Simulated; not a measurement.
**GaAs: relaxation of cell and atoms with r2SCAN-PBE**

GaAs:

```xyz
4
Lattice="3.9936 0.0000 0.0000 -1.9968 3.4586 0.0000 0.0000 0.0000 6.5861" Properties=species:S:1:pos:R:3 pbc="T T T"
As    1.9968    1.1529    5.7564
As    0.0000    2.3057    2.4633
Ga    1.9968    1.1529    3.2929
Ga    0.0000    2.3057    6.5860
```

Measurements of this composition are mostly on another form, of space group No. 216.

```yaml
Program: an electronic-structure code
Task: relaxation of cell and atoms
Functional: r2SCAN-PBE
Potentials_or_basis: all-electron LAPW, scalar-relativistic
Basis_error_allowed: 0.0005 eV/atom
k_mesh: 8 × 8 × 4
Occupations: methfessel-paxton, width 0.05 eV
Spin: collinear spin, antiferromagnetic start
Starting_moments: "[0.5, -0.5, 0.0, 0.0] μB"
```

The relaxed volume is 22.27 Å³/atom and the relaxed cell is a = 3.966 Å, b = 3.966 Å, c = 6.540 Å, α = 90.00°, β = 90.00°, γ = 120.00°. The space group after relaxing (to 0.05 Å) is P6_3mc (No. 186). The energy gained by relaxing is 2.5 meV/atom, the ionic steps are 4 and the pressure after relaxing is 0.0 GPa. The band gap on the k mesh is 1.56 eV, the net moment is 0.00 μB per cell and the absolute moment is 0.00 μB per cell.

Forces on the atoms (eV/Å):
```
As   0.000  0.000  0.002
As   0.000  0.000  0.002
Ga   0.000  0.000 -0.002
Ga   0.000  0.000 -0.002
```

Step by step:
```tsv
step	energy change (eV)	largest force (eV/Å)	volume (Å³)
1	0.0000	0.0088	90.97
2	-0.0098	0.0048	89.14
3	-0.0098	0.0023	89.07
4	-0.0098	0.0023	89.07
```

Final structure:
```
As Ga
1.0
     3.96560    0.00000    0.00000
    -1.98280    3.43431    0.00000
     0.00000    0.00000    6.53980
As Ga
2 2
Direct
  0.66667 0.33333 0.87387
  0.33333 0.66667 0.37387
  0.66667 0.33333 0.50013
  0.33333 0.66667 0.00013
```

Wall time 4.5 min on 2 threads of Intel(R) Xeon(R) Platinum 8488C (Sapphire Rapids), on a shared host, peak memory 1.3 GiB.

Caveat: the starting moments weren't kept. A k mesh can miss the band edges.
